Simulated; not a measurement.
# Li2S: the effect of functional

The system is Li2S.

```xyz
3
Lattice="0.0000 2.8445 2.8445 2.8445 0.0000 2.8445 2.8445 2.8445 0.0000" Properties=species:S:1:pos:R:3 pbc="T T T"
S     0.0000    0.0000    0.0000
Li    4.2668    4.2668    4.2668
Li    1.4223    1.4223    1.4223
```

Alike in all runs:

| Quantity | Value |
| --- | --- |
| Program | unnamed code |
| Task | band structure |
| Potentials or basis | all-electron LAPW, scalar-relativistic |
| Cutoff | 152 eV (chosen from the basis error) |
| Basis error allowed | 0.002 eV/atom |
| k mesh | 8 × 8 × 8 |
| Occupations | fermi-dirac, width 0.05 eV |
| Spin | no spin polarisation |

```csv
functional,gap on the mesh (eV),pressure (GPa)
PBEsol,3.22,-0.8
LDA,3.17,-2.6
r2SCAN,?,?
```

Question: What does the run with functional r2SCAN give?

Answer: gap on the mesh 3.88 eV; pressure 0.0 GPa.

Run times: 3 timed runs behind this (inputs of 3 atoms) took 2.2 to 2.6 s of wall time each, on 2 threads of Intel Xeon Platinum 8375C (Ice Lake). The hosts were shared with other jobs. The program was a development build.
